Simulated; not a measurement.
**Relaxation of MnGa**

Computed with DFT PBEsol, scalar-relativistic, plane waves, PAW. Settings: 420 eV cutoff, 16×16×12 k-mesh, Gaussian smearing of 0.10 eV, collinear spin.

What was changed: biaxial strain in the a-b plane, c and atoms relaxed: +2.0 %.

Input:

```yaml
crystal:
  lattice:
    - [2.725400812, 0.0, 0.0]
    - [0.0, 2.725400812, 0.0]
    - [0.0, 0.0, 3.5325972563]
  atoms:
    - { symbol: Mn, position: [0.5, 0.5, 0.5], spin: 2.66 }
    - { symbol: Ga, position: [0.0, 0.0, 0.0] }
basis:
  ecutwfc: 420
kpoints:
  mp_grid: { grid: [16, 16, 12] }
hamiltonian:
  xc: pbesol
scf:
  occupations: { method: gaussian, width: 0.1 }
output:
  forces: true
  stress: true
  eigenvalues: true
  populations: true
magnetization:
  spin_polarized: true
relax:
  adjacent_minimum: "off"
  f_tol: 0.008
  max_steps: 40
  cell: { stress_tol: 0.05, fix: [a, b, gamma] }
```

F is the free energy. Steps run on the plane waves of an earlier cell, but the last one, and at times one on the way, on a freshly chosen basis, so a repeated geometry can differ a little in energy. The held parts of the cell keep their stress, so P needn't end at zero.

Steps:

| step | F − F(1) (eV) | largest force component (eV/Å) | V (Å³/atom) | P (GPa) |
| --- | --- | --- | --- | --- |
| 1 | 0.0000 | 0.000 | 13.120 | -4.36 |
| 2 | -0.0023 | 0.000 | 13.022 | -3.42 |
| 3 | -0.0030 | 0.000 | 12.925 | -2.43 |
| 4 | -0.0030 | 0.000 | 12.935 | -2.53 |
| 5 | -0.0029 | 0.000 | 12.935 | -2.53 |

Relaxed structure:

```yaml
crystal:
  lattice:
    - [2.72540, 0.00000, 0.00000]
    - [0.00000, 2.72540, 0.00000]
    - [0.00000, 0.00000, 3.48280]
  atoms:
    - { symbol: Mn, position: [0.50000, 0.50000, 0.50000] }
    - { symbol: Ga, position: [0.00000, 0.00000, 0.00000] }
```

Symmetry: P4/mmm, No. 123, tetragonal system. Conventional cell: a = 2.725 Å, b = 2.725 Å, c = 3.483 Å, α = 90.00°, β = 90.00°, γ = 90.00°. Around Mn (site symmetry 4/mmm) lie 8 Ga at 2.60 Å and 4 Mn at 2.73 Å. Ga (site symmetry 4/mmm) is surrounded by 8 Mn at 2.60 Å and 4 Ga at 2.73 Å.

The run converged. The run took roughly 100 core-seconds.